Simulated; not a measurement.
## ¹²¹Sb NMR of the central transition in Rb₃Sb₂Br₉

Cell: a Materials Project structure (computed, not necessarily an observed phase), atoms as given.

Space group P-3m1 (No. 164); a = 7.8529, c = 9.7046 Å, γ = 120.00°.

| site | Wyckoff | site symmetry | x | y | z |
| --- | --- | --- | --- | --- | --- |
| Rb1 | 1a | -3m. | 0.0000 | 0.0000 | 0.0000 |
| Rb2 | 2d | 3m. | 0.6667 | 0.3333 | 0.6674 |
| Sb | 2d | 3m. | 0.6667 | 0.3333 | 0.1907 |
| Br6 | 6i | .m. | 0.8313 | 0.1687 | 0.3403 |
| Br11 | 3e | .2/m. | 0.5000 | 0.5000 | 0.0000 |

One atom of each set is listed.

The numbers come from a DFT calculation (r2SCAN, plane waves and PAW, scalar-relativistic, 500 eV cutoff, Γ-centred 4×4×3 k-points, Fermi–Dirac smearing 0.02 eV).

¹²¹Sb has I = 5/2 and Q = -543.0 mb (Pyykkö 2018); at 21.1 T its Larmor frequency is ν₀ = 216.4 MHz (from the bare nuclear moment; shielding lowers the observed one by a per cent or two). Only the quadrupole interaction is simulated: positions count from each site's isotropic chemical shift, and shift anisotropy, dipolar and J coupling are left out.

Problem. Give C_Q, η, the quadrupolar product P_Q = |C_Q|(1 + η²/3)^½, the second-order isotropic shift and the breadth of the pattern (static powder) for each Sb site.

Solution. 

```
site          first shell  C_Q (MHz)     η  P_Q (MHz)  δ_QIS (ppm)  breadth (kHz)
  Sb  6 Br at 2.67–2.93 Å       55.2  0.00       55.2         -390            440
```

δ_QIS = −(ν_Q²/30ν₀²)[I(I+1) − 3/4](1 + η²/3) × 10⁶ ppm with ν_Q = 3|C_Q|/[2I(2I−1)]; it falls as 1/B₀² in ppm, and the breadth as 1/B₀ in kHz.

An axis of threefold or higher order runs through Sb, so V_zz lies along it and η is zero.

Without spin–orbit coupling (the program notes it for Sb) the gradients can shift by some per cent, and by up to a factor of two, as the program warns. With these PAW files V_zz is typically within 2 to 3 % of all-electron values, but misses above 10 % occur on Sb.

Timing: the run behind this (14 atoms in its input) needed 61 s (wall time) on one thread of Arm Neoverse V2. The command was `dft run input.yaml --threads 1 --pin off --max-ram 2560MiB --backend cpu --events-out ev --progress --plain --runs-dir out`. The host was shared with other jobs. The program was a development build.
